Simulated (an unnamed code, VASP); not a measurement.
One calculation of VH2, two programs

```
V H
1.0
     0.00000    2.14964    2.14964
     2.14964    0.00000    2.14964
     2.14964    2.14964    0.00000
V H
1 2
Direct
  0.00000 0.00000 0.00000
  0.75000 0.75000 0.75000
  0.25000 0.25000 0.25000
```

Change from the starting cell: volume scaled by 1.02.

Alike in both runs: task single point; functional PBE; k mesh 11 × 11 × 11; occupations fermi-dirac, width 0.05 eV; collinear spin, ferromagnetic start.

|  | VASP | unnamed code |
| --- | --- | --- |
| version | VASP 6.6.1 | unnamed code |
| potentials or method | VASP PAW PBE potentials, release 64 (V_sv, H) | unnamed-code PAW |
| plane-wave cutoff (eV) | 520 | 420 |
| valence electrons in the cell | 15 | 15 |

|  | VASP | unnamed code | unnamed code less VASP |
| --- | --- | --- | --- |
| gap on the k mesh at the Fermi level (eV) | none | none | - |
| pressure (GPa) | -9.6 | -9.7 | -0.05 |
| net moment per atom (μB) | 0.00 | 0.00 | 0.000 |

A gap of «none» marks a metal or a gap that the smearing closes.

Caveats: the pressure holds a Pulay correction of +0.3 GPa for the finite cutoff (unnamed code); the starting moments weren't kept (unnamed code).

Time and hardware:

|  | VASP | unnamed code |
| --- | --- | --- |
| wall time | not given | 1.5 s |
| run on | 1 core | 2 threads |
| processor | Intel Xeon Platinum 8559C (Emerald Rapids) | Arm Neoverse V2 |
| launch command | `mpirun -np 1 vasp_std > vasp.out` | `dft run input.yaml --threads 2 --pin off --max-ram 5120MiB --backend cpu --events-out ev --progress --plain --runs-dir out` |

Each time is that of a single run on a shared host, so it is rough. A run may also have computed things that aren't shown. The unnamed code was a development build. These times show the scale of the cost.
